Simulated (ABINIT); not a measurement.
CrB2:

```
CELL_PARAMETERS angstrom
2.97000 0.00000 0.00000
-1.48500 2.57210 0.00000
0.00000 0.00000 3.07000
ATOMIC_POSITIONS crystal
Cr 0.00000 0.00000 0.00000
B 0.66667 0.33333 0.50000
B 0.33333 0.66667 0.50000
```

```yaml
Program: ABINIT 10.8.3 (patched build)
Task: relaxation of cell and atoms
Functional: PBE
Dispersion: D3(BJ)
Potentials_or_basis: JTH PAW PBE v2.0
Cutoff: 626 eV
k_mesh: 6 × 6 × 5
Occupations: fermi-dirac, width 0.05 eV
Spin: collinear spin, ferromagnetic start
Starting_moments: "[3.0, 0.0, 0.0] μB"
```

At the start: pressure -11.0 GPa; volume 7.82 Å³/atom.

Q: How do energy, volume and symmetry change on relaxing?

A: Over 6 steps the energy falls by 12.3 meV/atom and the volume is 7.49 Å³/atom (-4.2 %); space group P6/mmm (No. 191, to 0.05 Å); moment 1.27 μB per cell.

Step by step:
```tsv
step	energy change (eV)	largest force (eV/Å)	pressure (GPa)	volume (Å³)
1	0.0000	0.0000	-10.98	23.45
2	-0.0337	0.0000	-2.33	22.67
3	-0.0364	0.0000	0.23	22.45
4	-0.0367	0.0000	0.29	22.44
5	-0.0368	0.0000	0.04	22.46
6	-0.0368	0.0000	0.00	22.46
```

Final structure:
```
Cr B
1.0
     2.93932    0.00000    0.00000
    -1.46966    2.54553    0.00000
     0.00000    0.00000    3.00167
Cr B
1 2
Direct
  0.00000 0.00000 0.00000
  0.66667 0.33333 0.50000
  0.33333 0.66667 0.50000
```

Caveat: the k mesh is coarse (spacing up to 0.41 Å⁻¹), so the values aren't converged; a cell with one magnetic atom can't hold antiferromagnetic order, which such compounds often take; pairwise dispersion overbinds metals, which lowers pressure and volume; the atomic spheres overlap.

Cost: a run of the PBE+D3(BJ) cell relaxation behind this (3 atoms in its input) took 2.7 min of wall time on one thread of Arm Neoverse V2. Command: `abinit run.abi > log 2>&1`. The host was shared with other jobs.
